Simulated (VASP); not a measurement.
Runs of VASP 6.6.1 on NiH. The structure is cubic, space group Fm-3m (No. 225). The conventional cell has a = 3.628 Å, b = 3.628 Å, c = 3.628 Å, α = 90.00°, β = 90.00°, γ = 90.00°. Ni (site symmetry m-3m) has 6 H at 1.81 Å as nearest neighbours. H (site symmetry m-3m) has 6 Ni at 1.81 Å as nearest neighbours. The cell comes from a database or a generator and needn't be the stable form of this composition.

| cell | gap on the mesh (eV) | pressure (GPa) | moment (μB) |
| --- | --- | --- | --- |
| Fm-3m, 5.97 Å³/atom | none | 8.6 | 0.00 |
| Fm-3m, 6.22 Å³/atom | none | (a) | 0.00 |
| Fm-3m, 6.46 Å³/atom | none | -9.0 | 0.00 |
| Fm-3m, 6.71 Å³/atom | none | -15.2 | 0.00 |

Alike in all rows: task single point; level PBEsol; potentials or basis VASP PAW PBE potentials, release 64 (Ni, H); spin collinear, typed start; k mesh 11 × 11 × 11; cutoff (eV) 520; smearing methfessel-paxton 0.1 eV.

Estimate the missing entries.

(a) -1.2.

Caveats: the PAW data sets were made with another functional, which shifts forces and pressure a little (some runs); so large a pressure means that the cell lies far from this level's equilibrium, or that cutoff or potentials fall short (some runs); the potentials were made for another functional, which shifts forces and pressure (some runs).

A gap of «none» marks a metal or a gap under the smearing width.

Run times: 4 timed runs behind this (PBEsol single point; inputs of 2 atoms) took 13 to 16 s of wall time each, on one MPI rank of Intel Xeon 6975P-C (Granite Rapids). Launch command: `mpirun -np 1 vasp_std > vasp.out`. The hosts were shared with other jobs.
